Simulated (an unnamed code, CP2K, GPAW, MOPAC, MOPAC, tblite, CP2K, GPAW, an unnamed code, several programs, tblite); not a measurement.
# K2Te from cheap methods to r2SCAN

Aim: run K2Te through methods of unlike cost and see what each gets.

Program: MOPAC, tblite, CP2K, GPAW, the unnamed code (versions at each run). Level of theory: no spin polarisation, static lattice; gaps from single points on the cell relaxed beforehand with r²SCAN. These are calculated values, not measurements.

**1. Starting point**

The structure is cubic, space group Fm-3m (No. 225). The conventional cell has a = 8.182 Å, b = 8.182 Å, c = 8.182 Å, α = 90.00°, β = 90.00°, γ = 90.00°. K (site symmetry -43m) is surrounded by 4 Te at 3.54 Å. Te (site symmetry m-3m) is surrounded by 8 K at 3.54 Å.

Structure file:

```
CELL_PARAMETERS angstrom
0.00000 4.09087 4.09087
4.09087 0.00000 4.09087
4.09087 4.09087 0.00000
ATOMIC_POSITIONS crystal
K 0.25000 0.25000 0.25000
K 0.75000 0.75000 0.75000
Te 0.00000 0.00000 0.00000
```

**2. PM7 (semi-empirical, MOPAC 23.2.5)**

The gap of PM6 and PM7 is a difference of Hartree-Fock-like orbital energies, with no screening; it often comes out too large, and it hangs on the parameters.

Input file run.mop:

```
PM7 1SCF GRADIENTS AUX(PRECISION=6) THREADS=1
crystal as a cluster of 1x1x1 conventional cells

K 2.045435 1 2.045435 1 2.045435 1
K 6.136306 1 6.136306 1 6.136306 1
Te 0.000000 1 0.000000 1 0.000000 1
K 6.136306 1 6.136306 1 2.045435 1
K 2.045435 1 2.045435 1 6.136306 1
Te 4.090871 1 4.090871 1 0.000000 1
K 6.136306 1 2.045435 1 6.136306 1
K 2.045435 1 6.136306 1 2.045435 1
Te 4.090871 1 0.000000 1 4.090871 1
K 2.045435 1 6.136306 1 6.136306 1
K 6.136306 1 2.045435 1 2.045435 1
Te 0.000000 1 4.090871 1 4.090871 1
Tv 8.181742 1 0.000000 1 0.000000 1
Tv 0.000000 1 8.181742 1 0.000000 1
Tv 0.000000 1 0.000000 1 8.181742 1
```

Run with:

```bash
$ mopac run.mop
```

What it wrote (excerpt; [...] marks lines left out):

```text
[...]
           Empirical Formula: K8 Te4  =    12 atoms
[...]
     SCF FIELD WAS ACHIEVED
[...]
                                                       MOPAC v23.2.5 Linux
          FINAL HEAT OF FORMATION =       -269.71925 KCAL/MOL =   -1128.50532 KJ/MOL
          H.o.F. per unit cell    =        -67.42981 KCAL, for 4 unit cells, unit cell = K2 Te1
          GRADIENT NORM           =        256.31940          =       73.99304 PER ATOM
          IONIZATION POTENTIAL    =          6.420006 EV
          HOMO LUMO ENERGIES (EV) =         -6.420  1.090
          NO. OF FILLED LEVELS    =         16
          MOLECULAR WEIGHT        =        823.1864         POINT GROUP:  C3v
          VOLUME OF UNIT CELL     =        547.693 CUBIC ANGSTROMS
          DENSITY                 =          2.496 GRAMS/CC
                              A   =          8.182 ANGSTROMS
                              B   =          8.182 ANGSTROMS
                              C   =          8.182 ANGSTROMS
[...]
                             CARTESIAN COORDINATES
   1    K        2.045435000     2.045435000     2.045435000
   2    K        6.136306000     6.136306000     6.136306000
   3   Te        0.000000000     0.000000000     0.000000000
   4    K        6.136306000     6.136306000     2.045435000
   5    K        2.045435000     2.045435000     6.136306000
   6   Te        4.090871000     4.090871000     0.000000000
   7    K        6.136306000     2.045435000     6.136306000
   8    K        2.045435000     6.136306000     2.045435000
   9   Te        4.090871000     0.000000000     4.090871000
  10    K        2.045435000     6.136306000     6.136306000
  11    K        6.136306000     2.045435000     2.045435000
  12   Te        0.000000000     4.090871000     4.090871000
[...]
              NET ATOMIC CHARGES AND DIPOLE CONTRIBUTIONS
  ATOM NO.   TYPE          CHARGE      No. of ELECS.   s-Pop       p-Pop
    1          K           0.664612        0.3354     0.00016     0.33523
    2          K           0.664665        0.3353     0.00016     0.33518
    3         Te          -1.329251        7.3293     1.88103     5.44822
    4          K           0.664630        0.3354     0.00016     0.33521
    5          K           0.664647        0.3354     0.00016     0.33520
    6         Te          -1.329285        7.3293     1.88103     5.44825
    7          K           0.664647        0.3354     0.00016     0.33520
    8          K           0.664630        0.3354     0.00016     0.33521
    9         Te          -1.329285        7.3293     1.88103     5.44825
   10          K           0.664665        0.3353     0.00016     0.33518
   11          K           0.664612        0.3354     0.00016     0.33523
   12         Te          -1.329285        7.3293     1.88103     5.44825
[...]
 * JOB ENDED NORMALLY *
[...]
```

Gap 7.51 eV. The 12 atoms of the cluster fold only a few k-points onto the zone centre, so gap and energy may not be converged in the cluster's size.

Further single points at scaled volumes (the reference cell, shape and fractional coordinates held; logs not shown):

```tsv
volume (Å³/atom)	energy (meV/atom, from the lowest)
40.16	0.0
42.90	321.8
45.64	615.6
48.38	885.7
51.12	1129.2
```

The lowest point lies at the end of the range, so no fit is made.

**3. GFN2-xTB (tight binding, tblite 0.8.0)**

Input file run.py:

```python
import json
from ase import Atoms
from ase.build import make_supercell
from ase.units import Bohr, GPa, Hartree
from tblite.interface import Calculator

atoms = Atoms(['K', 'K', 'Te'],
              cell=[[-0.0, 4.090871, 4.090871], [4.090871, -0.0, 4.090871], [4.090871, 4.090871, 0.0]],
              scaled_positions=[[0.25, 0.25, 0.25], [0.75, 0.75, 0.75], [0.0, -0.0, -0.0]],
              pbc=True)
cluster = make_supercell(atoms, [[-1, 1, 1], [1, -1, 1], [1, 1, -1]])
calc = Calculator('GFN2-xTB', cluster.numbers, cluster.positions / Bohr, lattice=cluster.cell[:] / Bohr, periodic=cluster.pbc)
calc.set('temperature', 0.02 / Hartree)
calc.set('max-iter', 150)
res = calc.singlepoint()
levels = res.get('orbital-energies') * Hartree
nv = round(res.get('orbital-occupations').sum() / 2)
cells = len(cluster) // len(atoms)
out = {'energy_per_cell': res.get('energy') * Hartree / cells, 'homo': levels[nv - 1], 'lumo': levels[nv],
       'stress': (-res.get('virial') * Hartree / cluster.get_volume() / GPa).tolist(), 'charges': res.get('charges')[:len(atoms)].tolist(), 'electrons': 2 * nv / cells}
json.dump(out, open('results.json', 'w'))
for key, value in out.items():
    print(key, value)
```

Run with:

```bash
$ python run.py
```

What it wrote:

```text
------------------------------------------------------------
  cycle        total energy    energy error   density error
------------------------------------------------------------
      1     -11.28361079602  -1.1311746E+01   3.7176406E-01
      2     -12.23482409282  -9.5121330E-01   2.4684072E-01
      3     -13.98797259310  -1.7531485E+00   2.7480551E-02
      4     -13.98838960818  -4.1701508E-04   1.0742340E-02
      5     -13.98872656531  -3.3695713E-04   2.9408991E-03
      6     -13.98874099126  -1.4425942E-05   2.6309189E-03
      7     -13.98878167469  -4.0683438E-05   1.1130486E-03
      8     -13.98879057151  -8.8968102E-06   1.5183225E-05
      9     -13.98879057309  -1.5885231E-09   5.0596337E-06
------------------------------------------------------------

energy_per_cell -95.16359507461975
homo -6.29860813696617
lumo -6.298608136966042
stress [[4.816174412931863, -2.4464619991421345e-07, -2.446456455420986e-07], [-2.446461998580882e-07, 4.816174412932689, -2.4464612697555573e-07], [-2.4464564545024485e-07, -2.446461269542206e-07, 4.816174412932581]]
charges [0.17374813687615026, 0.17374696593261107, -0.34749454578989525]
electrons 8.0
```

Hardware: 1 thread of Arm Neoverse V2, shared host.

No gap; pressure 4.8 GPa. The 12 atoms of the cluster fold only a few k-points onto the zone centre, so gap and energy may not be converged in the cluster's size.

Further single points at scaled volumes (the reference cell, shape and fractional coordinates held; logs not shown):

```tsv
volume (Å³/atom)	energy (meV/atom, from the lowest)
40.16	348.1
42.90	220.9
45.64	125.7
48.38	54.1
51.12	0.0
```

The lowest point lies at the end of the range, so no fit is made.

**4. PBE/DZVP (small basis, CP2K 2026.2)**

A small atomic basis brings errors of its own in gap and pressure, and the grid adds noise to the pressure.

Input file run.inp:

```
&GLOBAL
 PROJECT run
 RUN_TYPE ENERGY_FORCE
 PRINT_LEVEL LOW
&END GLOBAL
&FORCE_EVAL
 METHOD QS
 STRESS_TENSOR ANALYTICAL
 &DFT
  BASIS_SET_FILE_NAME BASIS_MOLOPT
  POTENTIAL_FILE_NAME GTH_POTENTIALS
  &QS
   EXTRAPOLATION USE_GUESS
  &END QS
  &MGRID
   CUTOFF 500
   REL_CUTOFF 50
  &END MGRID
  &XC
   &XC_FUNCTIONAL PBE
   &END XC_FUNCTIONAL
  &END XC
  &KPOINTS
   SCHEME MONKHORST-PACK 5 5 5
   SYMMETRY F
   FULL_GRID F
  &END KPOINTS
  &SCF
   ADDED_MOS 9
   EPS_SCF 1e-6
   MAX_SCF 80
   &DIAGONALIZATION
   &END DIAGONALIZATION
   &MIXING
    METHOD BROYDEN_MIXING
    ALPHA 0.3
   &END MIXING
   &SMEAR
    METHOD FERMI_DIRAC
    ELECTRONIC_TEMPERATURE [K] 232
   &END SMEAR
   &PRINT
    &ITERATION_INFO
    &END ITERATION_INFO
   &END PRINT
  &END SCF
  &PRINT
   &BAND_STRUCTURE
    FILE_NAME bands.bs
    ADDED_MOS 6
    &KPOINT_SET
     UNITS B_VECTOR
     SPECIAL_POINT 0.00000000 0.00000000 0.00000000
     NPOINTS 0
    &END KPOINT_SET
    &KPOINT_SET
     UNITS B_VECTOR
     SPECIAL_POINT 0.50000000 0.00000000 0.50000000
     NPOINTS 0
    &END KPOINT_SET
    &KPOINT_SET
     UNITS B_VECTOR
     SPECIAL_POINT 0.62500000 0.25000000 0.62500000
     NPOINTS 0
    &END KPOINT_SET
    &KPOINT_SET
     UNITS B_VECTOR
     SPECIAL_POINT 0.37500000 0.37500000 0.75000000
     NPOINTS 0
    &END KPOINT_SET
    &KPOINT_SET
     UNITS B_VECTOR
     SPECIAL_POINT 0.50000000 0.50000000 0.50000000
     NPOINTS 0
    &END KPOINT_SET
    &KPOINT_SET
     UNITS B_VECTOR
     SPECIAL_POINT 0.50000000 0.25000000 0.75000000
     NPOINTS 0
    &END KPOINT_SET
    &KPOINT_SET
     UNITS B_VECTOR
     SPECIAL_POINT 0.00000000 0.00000000 0.50000000
     NPOINTS 0
    &END KPOINT_SET
    &KPOINT_SET
     UNITS B_VECTOR
     SPECIAL_POINT 0.25000000 0.00000000 0.00000000
     NPOINTS 0
    &END KPOINT_SET
    &KPOINT_SET
     UNITS B_VECTOR
     SPECIAL_POINT 0.00000000 0.25000000 0.00000000
     NPOINTS 0
    &END KPOINT_SET
    &KPOINT_SET
     UNITS B_VECTOR
     SPECIAL_POINT 0.00000000 0.00000000 0.25000000
     NPOINTS 0
    &END KPOINT_SET
    &KPOINT_SET
     UNITS B_VECTOR
     SPECIAL_POINT 0.25000000 0.25000000 0.00000000
     NPOINTS 0
    &END KPOINT_SET
    &KPOINT_SET
     UNITS B_VECTOR
     SPECIAL_POINT 0.25000000 0.00000000 0.25000000
     NPOINTS 0
    &END KPOINT_SET
    &KPOINT_SET
     UNITS B_VECTOR
     SPECIAL_POINT 0.00000000 0.25000000 0.25000000
     NPOINTS 0
    &END KPOINT_SET
    &KPOINT_SET
     UNITS B_VECTOR
     SPECIAL_POINT 0.25000000 0.25000000 0.25000000
     NPOINTS 0
    &END KPOINT_SET
   &END BAND_STRUCTURE
  &END PRINT
 &END DFT
 &SUBSYS
  &CELL
   A 5.78536524 0.00000000 0.00000000
   B 2.89268262 5.01027327 0.00000000
   C 2.89268262 1.67009109 4.72373094
  &END CELL
  &COORD
   SCALED
   K 0.25000000 0.25000000 0.25000000
   K 0.75000000 0.75000000 0.75000000
   Te 0.00000000 -0.00000000 -0.00000000
  &END COORD
  &KIND K
   BASIS_SET DZVP-MOLOPT-SR-GTH
   POTENTIAL GTH-PBE
  &END KIND
  &KIND Te
   BASIS_SET DZVP-MOLOPT-SR-GTH
   POTENTIAL GTH-PBE
  &END KIND
 &END SUBSYS
 &PRINT
  &STRESS_TENSOR
  &END STRESS_TENSOR
  &FORCES
  &END FORCES
 &END PRINT
&END FORCE_EVAL
```

Run with:

```bash
$ cp2k.psmp -i run.inp
```

What it wrote (excerpt; [...] marks lines left out):

```text
[...]
 CP2K| version string:                                       CP2K version 2026.2
[...]
                             - Atoms:                                          3
[...]
                             - Spherical basis functions:                     41
[...]
 Number of electrons:                                                         24
[...]
     1 NoMix/Diag. 0.30E+00     0.94140047       -64.8337605641 -6.48E+01
[...]
    12 Broy./Diag. 0.30E+00     0.00000070       -64.7919840437  6.93E-07
  *** SCF run converged in    12 steps ***
[...]
  Overlap energy of the core charge distribution:               0.00000000000000
  Self energy of the core charge distribution:               -131.90997763165475
  Core Hamiltonian energy:                                     30.66538450480278
  Hartree energy:                                              47.00186580750219
  Exchange-correlation energy:                                -10.54925672431538
  Electronic entropic energy:                                  -0.00000000000000
  Fermi energy:                                                 0.09173102772869
  Total energy:                                               -64.79198404366517
  Total energy (extrapolated to T->0):                        -64.79198404366517
[...]
 ENERGY| Total FORCE_EVAL ( QS ) energy [hartree]            -64.791981984807464
 FORCES| Atomic forces [hartree/bohr]
 FORCES|   Atom     x               y               z               |f|
 FORCES|      1  1.22728761E-07  7.47898568E-08  3.90201443E-08   1.48924286E-07
 FORCES|      2 -1.22728710E-07 -6.77901465E-08 -4.39189092E-08   1.46924167E-07
 FORCES|      3  1.04299507E-13 -7.00425152E-09  4.90113578E-09   8.54872338E-09
 FORCES| Sum     1.55095650E-13 -4.54123921E-12  2.37093040E-12
 FORCES| Total atomic force                                       5.12525308E-12
 STRESS| Analytical stress tensor [bar]
 STRESS|                        x                   y                   z
 STRESS|      x        4.73669730384E+03  -1.86660932819E-01  -1.31989217603E-01
 STRESS|      y       -1.86660932819E-01   4.73686902082E+03  -5.97444284447E-02
 STRESS|      z       -1.31989217603E-01  -5.97444284447E-02   4.73695964923E+03
 STRESS| 1/3 Trace                                             4.73684199130E+03
 STRESS| Determinant                                           1.06283706807E+11
[...]
```

It took 13 s on 2 threads of Arm Neoverse V2, shared host; peak memory 0.44 GiB.

Gap 2.14 eV; pressure 0.5 GPa.

Further single points at scaled volumes (the reference cell, shape and fractional coordinates held; logs not shown):

```tsv
volume (Å³/atom)	energy (meV/atom, from the lowest)
40.16	54.7
42.90	17.7
45.64	1.3
48.38	0.0
51.12	9.8
```

A third-order Birch-Murnaghan fit gives V₀ = 47.26 Å³ an atom and B₀ = 13 GPa, with shape and fractional coordinates held.

**5. PBE/SZV (small basis, CP2K 2026.2)**

Input file run.inp:

```
&GLOBAL
 PROJECT run
 RUN_TYPE ENERGY_FORCE
 PRINT_LEVEL LOW
&END GLOBAL
&FORCE_EVAL
 METHOD QS
 STRESS_TENSOR ANALYTICAL
 &DFT
  BASIS_SET_FILE_NAME BASIS_MOLOPT
  POTENTIAL_FILE_NAME GTH_POTENTIALS
  &QS
   EXTRAPOLATION USE_GUESS
  &END QS
  &MGRID
   CUTOFF 500
   REL_CUTOFF 50
  &END MGRID
  &XC
   &XC_FUNCTIONAL PBE
   &END XC_FUNCTIONAL
  &END XC
  &KPOINTS
   SCHEME MONKHORST-PACK 5 5 5
   SYMMETRY F
   FULL_GRID F
  &END KPOINTS
  &SCF
   ADDED_MOS 9
   EPS_SCF 1e-6
   MAX_SCF 80
   &DIAGONALIZATION
   &END DIAGONALIZATION
   &MIXING
    METHOD BROYDEN_MIXING
    ALPHA 0.3
   &END MIXING
   &SMEAR
    METHOD FERMI_DIRAC
    ELECTRONIC_TEMPERATURE [K] 232
   &END SMEAR
   &PRINT
    &ITERATION_INFO
    &END ITERATION_INFO
   &END PRINT
  &END SCF
  &PRINT
   &BAND_STRUCTURE
    FILE_NAME bands.bs
    ADDED_MOS 6
    &KPOINT_SET
     UNITS B_VECTOR
     SPECIAL_POINT 0.00000000 0.00000000 0.00000000
     NPOINTS 0
    &END KPOINT_SET
    &KPOINT_SET
     UNITS B_VECTOR
     SPECIAL_POINT 0.50000000 0.00000000 0.50000000
     NPOINTS 0
    &END KPOINT_SET
    &KPOINT_SET
     UNITS B_VECTOR
     SPECIAL_POINT 0.62500000 0.25000000 0.62500000
     NPOINTS 0
    &END KPOINT_SET
    &KPOINT_SET
     UNITS B_VECTOR
     SPECIAL_POINT 0.37500000 0.37500000 0.75000000
     NPOINTS 0
    &END KPOINT_SET
    &KPOINT_SET
     UNITS B_VECTOR
     SPECIAL_POINT 0.50000000 0.50000000 0.50000000
     NPOINTS 0
    &END KPOINT_SET
    &KPOINT_SET
     UNITS B_VECTOR
     SPECIAL_POINT 0.50000000 0.25000000 0.75000000
     NPOINTS 0
    &END KPOINT_SET
    &KPOINT_SET
     UNITS B_VECTOR
     SPECIAL_POINT 0.00000000 0.00000000 0.50000000
     NPOINTS 0
    &END KPOINT_SET
    &KPOINT_SET
     UNITS B_VECTOR
     SPECIAL_POINT 0.25000000 0.00000000 0.00000000
     NPOINTS 0
    &END KPOINT_SET
    &KPOINT_SET
     UNITS B_VECTOR
     SPECIAL_POINT 0.00000000 0.25000000 0.00000000
     NPOINTS 0
    &END KPOINT_SET
    &KPOINT_SET
     UNITS B_VECTOR
     SPECIAL_POINT 0.00000000 0.00000000 0.25000000
     NPOINTS 0
    &END KPOINT_SET
    &KPOINT_SET
     UNITS B_VECTOR
     SPECIAL_POINT 0.25000000 0.25000000 0.00000000
     NPOINTS 0
    &END KPOINT_SET
    &KPOINT_SET
     UNITS B_VECTOR
     SPECIAL_POINT 0.25000000 0.00000000 0.25000000
     NPOINTS 0
    &END KPOINT_SET
    &KPOINT_SET
     UNITS B_VECTOR
     SPECIAL_POINT 0.00000000 0.25000000 0.25000000
     NPOINTS 0
    &END KPOINT_SET
    &KPOINT_SET
     UNITS B_VECTOR
     SPECIAL_POINT 0.25000000 0.25000000 0.25000000
     NPOINTS 0
    &END KPOINT_SET
   &END BAND_STRUCTURE
  &END PRINT
 &END DFT
 &SUBSYS
  &CELL
   A 5.78536524 0.00000000 0.00000000
   B 2.89268262 5.01027327 0.00000000
   C 2.89268262 1.67009109 4.72373094
  &END CELL
  &COORD
   SCALED
   K 0.25000000 0.25000000 0.25000000
   K 0.75000000 0.75000000 0.75000000
   Te 0.00000000 -0.00000000 -0.00000000
  &END COORD
  &KIND K
   BASIS_SET SZV-MOLOPT-SR-GTH
   POTENTIAL GTH-PBE
  &END KIND
  &KIND Te
   BASIS_SET SZV-MOLOPT-SR-GTH
   POTENTIAL GTH-PBE
  &END KIND
 &END SUBSYS
 &PRINT
  &STRESS_TENSOR
  &END STRESS_TENSOR
  &FORCES
  &END FORCES
 &END PRINT
&END FORCE_EVAL
```

Run with:

```bash
$ cp2k.psmp -i run.inp
```

What it wrote (excerpt; [...] marks lines left out):

```text
[...]
 CP2K| version string:                                       CP2K version 2026.2
[...]
                             - Atoms:                                          3
[...]
                             - Spherical basis functions:                     14
[...]
 Number of electrons:                                                         24
[...]
     1 NoMix/Diag. 0.30E+00     0.76062117       -64.7762999949 -6.48E+01
[...]
    10 Broy./Diag. 0.30E+00     0.00000016       -64.6937512038 -1.89E-05
  *** SCF run converged in    10 steps ***
[...]
  Overlap energy of the core charge distribution:               0.00000000000000
  Self energy of the core charge distribution:               -131.90997763165475
  Core Hamiltonian energy:                                     31.16947303562878
  Hartree energy:                                              46.68141217872555
  Exchange-correlation energy:                                -10.63465878652258
  Electronic entropic energy:                                  -0.00000000000012
  Fermi energy:                                                 0.11924062317113
  Total energy:                                               -64.69375120382313
  Total energy (extrapolated to T->0):                        -64.69375120382307
[...]
 ENERGY| Total FORCE_EVAL ( QS ) energy [hartree]            -64.693758657261910
 FORCES| Atomic forces [hartree/bohr]
 FORCES|   Atom     x               y               z               |f|
 FORCES|      1  1.31540589E-07  7.59573445E-08  5.37122426E-08   1.61113158E-07
 FORCES|      2 -1.31540607E-07 -7.59573192E-08 -5.37122471E-08   1.61113162E-07
 FORCES|      3 -2.67783595E-15 -1.21883134E-15  7.23991056E-16   3.02993701E-15
 FORCES| Sum    -2.02487895E-14  2.41488643E-14 -3.79923345E-15
 FORCES| Total atomic force                                       3.17429567E-14
 STRESS| Analytical stress tensor [bar]
 STRESS|                        x                   y                   z
 STRESS|      x        8.93834006015E+03  -1.70105124549E-01  -1.20282469943E-01
 STRESS|      y       -1.70105124549E-01   8.93853639959E+03  -6.94429494608E-02
 STRESS|      z       -1.20282469943E-01  -6.94429494608E-02   8.93858549210E+03
 STRESS| 1/3 Trace                                             8.93848731728E+03
 STRESS| Determinant                                           7.14154347639E+11
[...]
```

Run time: 5.5 s. Hardware: 2 threads of Arm Neoverse V2, shared host; peak memory 0.41 GiB.

Gap 0.98 eV; pressure 0.9 GPa.

Further single points at scaled volumes (the reference cell, shape and fractional coordinates held; logs not shown):

```tsv
volume (Å³/atom)	energy (meV/atom, from the lowest)
40.16	83.4
42.90	32.5
45.64	7.1
48.38	0.0
51.12	6.1
```

A third-order Birch-Murnaghan fit gives V₀ = 48.34 Å³ an atom and B₀ = 14 GPa, with shape and fractional coordinates held.

(Part 1 of 2 ends here.)
